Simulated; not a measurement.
Write the native input for the program that does the following.

| Property | Result |
| --- | --- |
| Task | relaxation of cell and atoms |
| Functional | PBEsol |
| Potentials or basis | all-electron LAPW, scalar-relativistic |
| Basis error allowed | 0.001 eV/atom |
| k mesh | 11 × 11 × 6 |
| Occupations | fermi-dirac, width 0.05 eV |
| Spin | no spin polarisation |
| Target pressure | 20 GPa |

Crystal: Al.

```
Al
1.0
     2.81246    0.00000    0.00000
    -1.40623    2.43566    0.00000
     0.00000    0.00000    4.86685
Al
2
Cartesian
  0.0000 1.6238 1.2167
  1.4062 0.8119 3.6501
```

This isn't the form of Al at room conditions, which is fcc.

These files were run (other wordings do the same):

input.yaml

```yaml
crystal:
  lattice:
    - [2.8124553515, 0.0, 0.0]
    - [-1.4062276757, 2.4356577814, 0.0]
    - [0.0, 0.0, 4.86685]
  atoms:
    - { symbol: Al, position: [0.3333333333, 0.6666666667, 0.25] }
    - { symbol: Al, position: [0.6666666667, 0.3333333333, 0.75] }
kpoints:
  mp_grid: { grid: [11, 11, 6] }
scf:
  occupations: { method: fermi_dirac, width: 0.05 }
hamiltonian:
  xc: pbesol
  pseudopotentials: { kind: all_electron, lapw: { basis_error: 0.001 } }
output:
  forces: true
  stress: true
relax:
  f_tol: 0.005
  max_steps: 60
  cell: { p_target: 20 }
```

Potentials or basis: all-electron LAPW, scalar-relativistic.

Run with:

```console
$ dft run input.yaml --threads 1 --pin off --max-ram 3072MiB --backend cpu --events-out ev --progress --plain --runs-dir out
```

It gave:

```json
{"Relaxed volume": "13.72 Å³/atom", "Relaxed cell": "a = 2.680 Å, b = 2.680 Å, c = 4.412 Å, α = 90.00°, β = 90.00°, γ = 120.00°", "Space group after relaxing (to 0.05 Å)": "P6_3/mmc (No. 194)", "Energy change on relaxing (the enthalpy is what falls)": "+128.3 meV/atom", "Ionic steps": "6", "Pressure after relaxing": "20.0 GPa"}
```

Caveat: the volume moved by over 15 %.

Wall time 34 s on 1 thread of Intel(R) Xeon(R) Processor @ 2.50GHz (Skylake/Cascade Lake) (shared host), peak memory 0.27 GiB.
